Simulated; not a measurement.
One structure, 3 elements: MoS2, MoSe2, Te2Mo

Plane-wave DFT with scalar-relativistic PAW potentials, cutoff 420 eV, Γ-centred meshes chosen by cell and gap, Gaussian smearing with energies taken to zero width. Every cell was relaxed (cell and atoms) in a run of its own, within the symmetry of its start. Functional: PBEsol.

All members share space group P-6m2 and the same sites; only the element on one set of sites changes (S, Se, Te). Members needn't be the stable form of their composition. Energies over the elements, where given, are against the elements' standard states in the same functional (H₂, N₂, O₂ and halogens uncorrected, Hg as a solid). The first member:

Space group P-6m2 (No. 187). a = 3.142 Å, b = 3.142 Å, c = 17.337 Å, α = 90.00°, β = 90.00°, γ = 120.00°
```
atom site symmetry x y z
  Mo    1a      -6m2  0.0000  0.0000  0.0000
   S    2h       3m.  0.3333  0.6667  0.0899
```

```csv
compound,V (Å³/atom),a (Å),c (Å),gap on mesh (eV),energy over elements (eV/atom)
MoS2,49.39,3.142,17.337,1.80,-0.962
Te2Mo,61.66,3.491,17.526,1.20,-0.260
```

Q: Predict the member with Se.

A: V (Å³/atom) 54.23, a (Å) 3.268, c (Å) 17.594, gap on mesh (eV) 1.58, energy over elements (eV/atom) -0.703. Interpolating linearly in period between S and Te would give 55.53 Å³/atom (2.4 % too large) and a gap of 1.50 eV, with -0.611 eV/atom over the elements. Over the whole series the volume grows at each step down the group; the gap narrows; binding against the elements weakens. The p levels of the anion rise down the group and lift the valence band, the usual cause of such narrowing. Less electronegative, larger anions gain less from charge transfer and lattice energy, in line with the weaker binding.

Spin-orbit coupling is left out, which matters for the bands of heavy elements. An odd mesh misses points on the zone edge, so a gap read on it can be too wide. Each cell of MoS2, MoSe2, Te2Mo holds layers, and where no dispersion correction was added their binding is poorly described.

Time and hardware: 7 timed runs behind this took 0.53 to 84 s of wall time each (median 6.6 s), on 1 to 8 threads of AMD EPYC 7R43 (Zen 3) or Intel Xeon Platinum 8375C (Ice Lake), where recorded. Launch command of the longest: `dft run input.yaml --threads 1 --pin off --max-ram 2560MiB --backend cpu --events-out ev --progress --plain --runs-dir out`. Some hosts were shared with other jobs. The program was a development build.
